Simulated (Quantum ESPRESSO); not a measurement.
HfS2 in Quantum ESPRESSO: the effect of functional

Crystal: HfS2.

```
CELL_PARAMETERS angstrom
3.63966 0.00000 0.00000
-1.81983 3.15204 0.00000
0.00000 0.00000 6.05556
ATOMIC_POSITIONS crystal
Hf 0.00000 0.00000 0.00000
S 0.33333 0.66667 0.23605
S 0.66667 0.33333 0.76395
```

The cell is a database's computed one.

Alike in all runs:

| Property | Result |
| --- | --- |
| Program | Quantum ESPRESSO 7.5 |
| Task | dielectric tensor |
| Cutoff | 789 eV |
| Density cutoff | 3157 eV |
| k mesh | 8 × 8 × 4, shifted |
| Occupations | fermi-dirac, width 0.05 eV |
| Spin | no spin polarisation |

```csv
functional,potentials or basis,pressure (GPa),largest force (eV/Å),dielectric constant (mean)
LDA,PseudoDojo 0.4.1 SR LDA standard,-4.6,0.30,9.02
PBEsol,PseudoDojo 0.4.1 SR PBEsol standard,-1.6,0.04,8.66
WC,PseudoDojo 0.4.1 SR PBE standard,?,?,?
BLYP,PseudoDojo 0.4.1 SR PBE standard,5.5,0.43,8.22
```

Question: What does the run with functional WC give?

Answer: Pressure -1.0 GPa; largest force 0.04 eV/Å; dielectric constant 8.70 mean.

Caveats: this functional lacks dispersion, which binds the layers, so the pressure and a relaxed spacing across them are unreliable (some runs); the cell is more than 3 GPa from zero pressure, which shifts response properties (some runs); the potentials were made for another functional, which shifts forces and pressure (some runs).

Runs at the PBE level aren't shown here.

Time and hardware: 4 timed runs behind this (inputs of 3 atoms) took 14 to 18 min of wall time each, on one thread of Intel Xeon at 2.5 GHz (Skylake/Cascade Lake). The hosts were shared with other jobs, which can slow a run.
